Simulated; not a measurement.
**Niobium, bcc under PBE: convergence with the k-point mesh**

How fine must the k-point mesh be for energy and pressure to settle? The geometry was relaxed under PBE beforehand and stays fixed; 8 values are run, from 2×2×2 to 19×19×19. Wanted are the values from which on the energy stays within 10 and 1 meV/atom, and the pressure within 0.5 GPa, of the last run. Within the series other settings stay, but some runs also write fields, which adds to their time. Spin polarisation is left out.

Computed with an electronic-structure code (DFT PBE, plane waves with PAW, scalar-relativistic, unless a step says otherwise).

## 1. The system as given

Symmetry: Im-3m, No. 229, cubic system. The conventional cell has a = 3.310 Å, b = 3.310 Å, c = 3.310 Å, α = 90.00°, β = 90.00°, γ = 90.00°. Around Nb (site symmetry m-3m) lie 8 Nb at 2.87 Å.

As a file:

```cif
data_structure
_symmetry_space_group_name_H-M 'Im-3m'
_symmetry_Int_Tables_number 229
_cell_length_a 3.3096
_cell_length_b 3.3096
_cell_length_c 3.3096
_cell_angle_alpha 90.000
_cell_angle_beta 90.000
_cell_angle_gamma 90.000
_cell_volume 36.25
loop_
_atom_site_label
_atom_site_type_symbol
_atom_site_symmetry_multiplicity
_atom_site_Wyckoff_symbol
_atom_site_fract_x
_atom_site_fract_y
_atom_site_fract_z
_atom_site_occupancy
Nb1 Nb 2 a 0.00000 0.00000 0.00000 1
```

## 2. k-mesh 2×2×2

The run at 2×2×2.

File input.yaml:

```yaml
crystal:
  lattice:
    - [-1.6547957147, 1.6547957147, 1.6547957147]
    - [1.6547957147, -1.6547957147, 1.6547957147]
    - [1.6547957147, 1.6547957147, -1.6547957147]
  atoms:
    - { symbol: Nb, position: [0.0, 0.0, 0.0] }
hamiltonian:
  xc: pbe
  pseudopotentials:
    kind: paw
    paw:
      Nb: "pseudopotentials/Nb.paw"
basis:
  ecutwfc: 420
  fft_grid_basis: typed
kpoints:
  mp_grid: { grid: [2, 2, 2], shift: [0, 0, 0] }
magnetization:
  spin_polarized: false
scf:
  occupations: { method: fermi_dirac, width: 0.1 }
  lower_state_search: "off"
output:
  stress: true
  write_density: true
  write_potential: true
  elf: true
  volumetric_format: npy
```

The run is started by

```bash
> dft run input.yaml --threads 1 --pin off --max-ram 3584MiB --backend cpu --events-out ev --progress --plain --runs-dir out
```

## 3. k-mesh 3×3×3

The run at 3×3×3.

Edit input.yaml of step 2 so:

```diff
@@ -17,3 +17,3 @@
 kpoints:
-  mp_grid: { grid: [2, 2, 2], shift: [0, 0, 0] }
+  mp_grid: { grid: [3, 3, 3], shift: [0, 0, 0] }
 magnetization:
```

## 4. k-mesh 5×5×5

The run at 5×5×5.

Edit input.yaml of step 3 so:

```diff
@@ -17,3 +17,3 @@
 kpoints:
-  mp_grid: { grid: [3, 3, 3], shift: [0, 0, 0] }
+  mp_grid: { grid: [5, 5, 5], shift: [0, 0, 0] }
 magnetization:
@@ -25,5 +25 @@
   stress: true
-  write_density: true
-  write_potential: true
-  elf: true
-  volumetric_format: npy
```

## 5. k-mesh 6×6×6

The run at 6×6×6.

Edit input.yaml of step 4 so:

```diff
@@ -17,3 +17,3 @@
 kpoints:
-  mp_grid: { grid: [5, 5, 5], shift: [0, 0, 0] }
+  mp_grid: { grid: [6, 6, 6], shift: [0, 0, 0] }
 magnetization:
```

## 6. k-mesh 8×8×8

The run at 8×8×8.

Edit input.yaml of step 5 so:

```diff
@@ -17,3 +17,3 @@
 kpoints:
-  mp_grid: { grid: [6, 6, 6], shift: [0, 0, 0] }
+  mp_grid: { grid: [8, 8, 8], shift: [0, 0, 0] }
 magnetization:
```

## 7. k-mesh 11×11×11

The run at 11×11×11.

Edit input.yaml of step 6 so:

```diff
@@ -17,3 +17,3 @@
 kpoints:
-  mp_grid: { grid: [8, 8, 8], shift: [0, 0, 0] }
+  mp_grid: { grid: [11, 11, 11], shift: [0, 0, 0] }
 magnetization:
```

## 8. k-mesh 14×14×14

The run at 14×14×14.

Edit input.yaml of step 7 so:

```diff
@@ -17,3 +17,3 @@
 kpoints:
-  mp_grid: { grid: [11, 11, 11], shift: [0, 0, 0] }
+  mp_grid: { grid: [14, 14, 14], shift: [0, 0, 0] }
 magnetization:
```

## 9. k-mesh 19×19×19

The run at 19×19×19.

Edit input.yaml of step 8 so:

```diff
@@ -17,3 +17,3 @@
 kpoints:
-  mp_grid: { grid: [14, 14, 14], shift: [0, 0, 0] }
+  mp_grid: { grid: [19, 19, 19], shift: [0, 0, 0] }
 magnetization:
```

(Steps that only read results are left out.)

Before running it: what results should come out? Wanted: pressure at 19×19×19.

**Answer**, as computed:

| quantity | value |
| --- | --- |
| E(σ → 0) stays within 10 meV/atom of 19×19×19 | from 11×11×11 on |
| E(σ → 0) stays within 1 meV/atom | not reached before 19×19×19 |
| pressure stays within 0.5 GPa | from 8×8×8 on |
| pressure at 19×19×19 | 0.29 GPa |
| CPU time, dearest over cheapest | 5.7 |
| energy of a separate run on a finer mesh (22×22×22) | +0.9 meV/atom from 19×19×19 |

In words: At 2×2×2 the energy differs by -1046 meV/atom and the pressure by -21.2 GPa. Convergence in k is not monotonic; the energy swings about its limit. The energy has not settled to 1 meV/atom before the last mesh. A Fermi surface needs many points. The yardstick itself is unsettled by 0.9 meV/atom against the finer mesh, so the thresholds above hold only within this series.

**Sources of the measured values.**

In body-centred cubic niobium, a metal bound largely by its 4d electrons, each atom has eight nearest neighbours and six more one cell edge away. X-ray diffraction on annealed rolled foil gives that edge as a = 3.301 Å [3]. EXAFS on an 8 µm foil treated in vacuum at 900 °C puts the two shells at 2.850 ± 0.005 and 3.289 ± 0.007 Å [1]. The second distance is 0.012 Å below the diffraction edge; vibration across the bond would lengthen an EXAFS distance, so it does not explain the difference. A static lattice should be smaller than one at room temperature, by roughly 0.005 Å from thermal expansion and a little more from zero-point motion.

The metallic Nb 3d₅/₂ level lies at 202.5 eV at 473 K, fitted as a weak component beneath native oxide [2].

The superconducting transition was measured here on films. Resistance gives 7.5 K for a sputtered layer on NbP, against a quoted bulk value of 9.3 K [4], and 8.36 ± 0.03 K for a film on sapphire with the radiation shield closed, or 8.00 K with it open [5]; the sensor sat near the sample and not on the film, so these two readings differ through thermometry rather than through the film itself. The quality factor of a niobium-coated microwave cavity indicates 9 K [6]. Disorder and dissolved oxygen, which both lower the transition temperature, may contribute to the film values below that of the bulk.

Sources

[1] "High-temperature treatments of niobium under high vacuum, dilute air- and nitro­gen-atmospheres as investigated by in situ X-ray absorption spectroscopy" (2021, doi:10.1107/S1600577520013557)
[2] "Selective thermal evolution of native oxide layer in Nb and Nb3Sn-coated SRF grade Nb: An in-situ angular XPS study" (2023, arXiv:2304.06112)
[3] "Mössbauer and X-ray Studies of Radiation-Induced Processes in Nb–Zr Alloys Implanted with 57Fe Ions" (2023, doi:10.3390/ma16103813)
[4] "Conductance spectra of (Nb, Pb, In)/NbP -- superconductor/Weyl semimetal junctions" (2019, arXiv:1908.07359)
[5] "Combined Raman spectroscopy and electrical transport measurements in ultra-high vacuum down to 3.7 K" (2024, arXiv:2410.03271)
[6] "Development and characterization of Nb3Sn/Al2O3 superconducting multilayers for particle accelerators" (2021, doi:10.1038/s41598-021-87119-9)
